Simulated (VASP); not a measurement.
Runs of VASP 6.6.1 on WS2. The cell holds a slab with vacuum, 3 atoms: a = 3.184 Å, b = 3.184 Å, c = 16.951 Å, α = 90.00°, β = 90.00°, γ = 120.00°. 

| task | level | potentials or basis | spin | cell | k mesh | cutoff (eV) | smearing | ladder | GW scheme | GW iterations | cutoff of the response function | frequency points | mesh quality | gap on the mesh (eV) | V0 of scaled cells (Å³/atom) | B0 (GPa) | largest force (eV/Å) |
| --- | --- | --- | --- | --- | --- | --- | --- | --- | --- | --- | --- | --- | --- | --- | --- | --- | --- |
| atomic charges | LDA | VASP PAW LDA potentials, release 64 (W_sv, S) | off | P-6m2, 49.59 Å³/atom | 10 × 10 × 2 | 520 | gaussian 0.02 eV | - | - | - | - | - | not flagged | 1.99 | - | - | 0.36 |
| single point | PBEsol | VASP PAW PBE potentials, release 64 (W_sv, S) | off | P-6m2, 49.59 Å³/atom | 10 × 10 × 2 | 520 | fermi-dirac 0.05 eV | free | - | - | - | - | not flagged | 1.99 | - | - | 0.10 |
| equation of state | PBEsol | VASP PAW PBE potentials, release 64 (W_sv, S) | off | P-6m2, 49.59 Å³/atom | 10 × 10 × 2 | 520 | fermi-dirac 0.05 eV | free | - | - | - | - | not flagged | - | 48.74 | 61 | - |
| single point | HSE06 | VASP PAW PBE potentials, release 64 (W_sv, S) | SOC, no magnetisation | P-6m2, 49.59 Å³/atom | 6 × 6 × 1 | 520 | gaussian 0.02 eV | gaps | - | - | - | - | coarse | - | - | - | 0.25 |
| equation of state | HSE06 | VASP PAW PBE potentials, release 64 (W_sv, S) | off | P-6m2, 48.65 Å³/atom | 6 × 6 × 1 | 520 | gaussian 0.02 eV | gaps | - | - | - | - | coarse | - | 48.66 | 64 | - |
| single point | LDA | VASP PAW LDA potentials, release 64 (S, W_sv) | off | P-6m2, 73.49 Å³/atom | 13 × 13 × 1 | 750 | gaussian 0.05 eV | - | - | - | - | - | not flagged | 1.91 | - | - | 0.36 |
| relaxation of cell and atoms | LDA | VASP PAW LDA potentials, release 64 (W_sv, S) | off | relaxed | 8 × 8 × 2 | 600 | gaussian 0.02 eV | gaps | - | - | - | - | not flagged | (b) | - | - | - |
| band structure | r2SCAN | VASP PAW PBE potentials, release 64 (W_sv, S) | off | P-6m2, 49.59 Å³/atom | 10 × 10 × 2 | 520 | gaussian 0.02 eV | gaps | - | - | - | - | not flagged | (d) | - | - | - |
| equation of state | PBEsol | VASP PAW PBE potentials, release 64 (W_sv, S) | off | P-6m2, 48.61 Å³/atom | 8 × 8 × 2 | 520 | gaussian 0.02 eV | gaps | - | - | - | - | not flagged | - | 48.61 | 61 | - |
| equation of state | LDA | VASP PAW LDA potentials, release 64 (W_sv, S) | off | P-6m2, 47.92 Å³/atom | 8 × 8 × 2 | 520 | gaussian 0.02 eV | gaps | - | - | - | - | not flagged | - | (a) | (c) | - |
| core levels | LDA | VASP PAW LDA potentials, release 64 (W_sv, S) | off | P-6m2, 49.59 Å³/atom | 10 × 10 × 2 | 520 | gaussian 0.02 eV | - | - | - | - | - | not flagged | 1.99 | - | - | 0.36 |

**Question.** Estimate the missing entries.

**Answer.** (a) 47.93; (b) 2.33; (c) 63; (d) 2.10.

Caveats: some runs use coarse meshes; spin-orbit coupling is left out, which moves the levels of the heavy elements (some runs); the PAW data sets were made with another functional, which shifts forces and pressure a little (some runs); the cell was scaled at fixed shape and fractional positions, which overstates the stiffness of a crystal with free parameters, most of all of layers and chains (some runs).

A k mesh can miss the band edges, and rows without SOC leave out spin-orbit coupling on W.

Cost: 11 timed runs behind this (inputs of 3 atoms) took 47 s to 33 min of wall time each (median 5.2 min), on 1 to 4 MPI ranks of various AMD EPYC and Intel Xeon processors. For example: PBEsol single point, 47 s on one MPI rank; LDA single point, 3.1 min on one MPI rank; PBEsol equation of state (2 runs), 5.2 to 6.9 min each on one MPI rank; LDA cell relaxation, 7 min on one MPI rank; HSE06 single point with spin-orbit coupling, 26 min on 4 MPI ranks; r2SCAN band structure, 33 min on one MPI rank. Launch command of the longest: `mpirun -np 1 vasp_std > vasp.out`. This isn't a like-for-like benchmark. The hosts were shared with other jobs.
